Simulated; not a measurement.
# CdS with Be replacing Cd — gradients around a point defect

Defect: Be replacing Cd, neutral cell, 32 atoms; a supercell of CdS (wurtzite type, P6_3mc) built from a structure deposited in the COD, with all atoms left at the host's positions.

Space group P3m1 (No. 156); a = 8.3000, c = 13.4740 Å, γ = 120.00°.

```
site  Wyckoff  site symmetry       x       y       z
  Be       1a            3m.  0.0000  0.0000  0.0000
 Cd2       1a            3m.  0.0000  0.0000  0.5000
 Cd3       3d            .m.  0.0000  0.5000  0.0000
 Cd4       3d            .m.  0.0000  0.5000  0.5000
 Cd9       3d            .m.  0.1667  0.8333  0.2500
Cd10       3d            .m.  0.1667  0.8333  0.7500
Cd15       1c            3m.  0.6667  0.3333  0.2500
Cd16       1c            3m.  0.6667  0.3333  0.7500
 S17       1a            3m.  0.0000  0.0000  0.1875
 S18       1a            3m.  0.0000  0.0000  0.6875
 S19       3d            .m.  0.0000  0.5000  0.1875
 S20       3d            .m.  0.0000  0.5000  0.6875
 S25       3d            .m.  0.1667  0.8333  0.4375
 S26       3d            .m.  0.1667  0.8333  0.9375
 S31       1c            3m.  0.6667  0.3333  0.4375
 S32       1c            3m.  0.6667  0.3333  0.9375
```

One atom of each set is listed.

The numbers come from a DFT calculation (PBE, plane waves and PAW, scalar-relativistic, 420 eV cutoff, Γ-centred 3×3×2 k-points, Fermi–Dirac smearing 0.01 eV).

V_zz is the principal component of the electric field gradient with the largest magnitude, η = (V_xx − V_yy)/V_zz and C_Q = eQV_zz/h.

Moments used: Q(9Be) = 52.88 mb; Q(33S) = -69.40 mb. A dash for C_Q marks nuclei without such a moment.

The last gradient column comes from a run on the pure host: its own cell of 4 atoms at the same lattice, PBE, 9×9×5 k-points, atoms as given. Small differences can come from the two k-meshes.

(1) What gradients do the nuclei at and around the defect feel?

## Answers

(1) The run is not spin-polarised.

| site | atoms alike | distance (Å) | to the next image (Å) | V_zz (10²¹ V/m²) | η | C_Q (MHz) | V_zz (η) in the pure host |
| --- | --- | --- | --- | --- | --- | --- | --- |
| Be | 1 | 0.00 | 8.30 | -0.014 | 0.00 | -0.018 | Cd -0.38 (0.00) |
| S17 | 1 | 2.53 | 8.68 | 2.06 | 0.00 | -3.45 | 0.11 (0.00) |
| S26 | 3 | 2.54 | 6.39 | 1.83 | 0.09 | -3.07 | 0.11 (0.00) |
| Cd9 | 3 | 4.13 | 7.18 | -0.31 | 0.72 | – | -0.38 (0.00) |
| Cd10 | 3 | 4.13 | 7.18 | -0.34 | 0.04 | – | -0.38 (0.00) |
| Cd3 | 3 | 4.15 | 4.15 | -0.48 | 0.23 | – | -0.38 (0.00) |
| S31 | 1 | 7.60 | 7.60 | 0.10 | 0.00 | -0.176 | 0.11 (0.00) |
| Cd4 | 3 | 7.91 | 7.91 | -0.35 | 0.02 | – | -0.38 (0.00) |

The nearest sites are listed, then the nearest (where missing) and the farthest of each element: 8 of 16 sites, with |V_zz| up to 0.48 on the others.

Against the pure host, among the host's own atoms, the gradient tensor moves most on S17 at 2.53 Å, by 1.95 along its most changed direction (V_zz from 0.11 to 2.06); on Cd4, the farthest listed (7.91 Å), it moves by 0.04. On S26 the largest value lies along another axis than in the host, so the two V_zz can't be compared directly.

The impurity has 4 S at 2.53–2.54 Å.

The defect repeats with the cell of 32 atoms, so it feels its images. Cd3, S31 and Cd4 lie about as near to a second image as to the first, so V_zz and η there (zeros too) aren't those beside a lone defect. Without spin–orbit coupling (the program notes it for Cd) the gradients can shift by some per cent, and by up to a factor of two, as the program warns. The neighbours have not yet relaxed around the defect (largest force 1.7 eV/Å), and relaxing can change the values around it severalfold.

Time and hardware: of two timed runs behind this (inputs of 4 to 32 atoms), the shorter took 26 s of wall time and the longer 48 s, on 1 to 4 threads of Arm Neoverse N1 or Arm Neoverse V2. Launch command of the longer: `dft run input.yaml --threads 4 --pin off --max-ram 8192MiB --backend cpu --events-out ev --progress --plain --runs-dir out`. The machines were shared with other jobs. The program was a development build.
